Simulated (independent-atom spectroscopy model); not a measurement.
## GdNi₅: ion backscattering

Material: GdNi₅, density 9.066 g/cm³ (from a cell in the Crystallography Open Database). Calculated for a thin film: kinematic factor at the mean atomic weight, Rutherford cross section in the laboratory frame with L'Ecuyer screening, area = atoms × cross section. Energy loss, isotope splitting and nuclear resonances are left out, resolution is ideal, and atoms about as light as the ion give no peak.

Conditions: 2 MeV ⁴He ions, scattering angle 160°.

```
energy (keV)  assignment  relative intensity  kinematic factor  cross section (b/sr)
        1534          Ni                95.8            0.7672                  1.07
        1812          Gd               100.0            0.9060                  5.56
```

Task: How do the shares of the listed intensity compare with the atomic fractions?

Result: Gd: 51.1 % of the intensity, 16.7 % of the atoms; Ni: 48.9 % of the intensity, 83.3 % of the atoms. The Rutherford cross section grows roughly as Z².
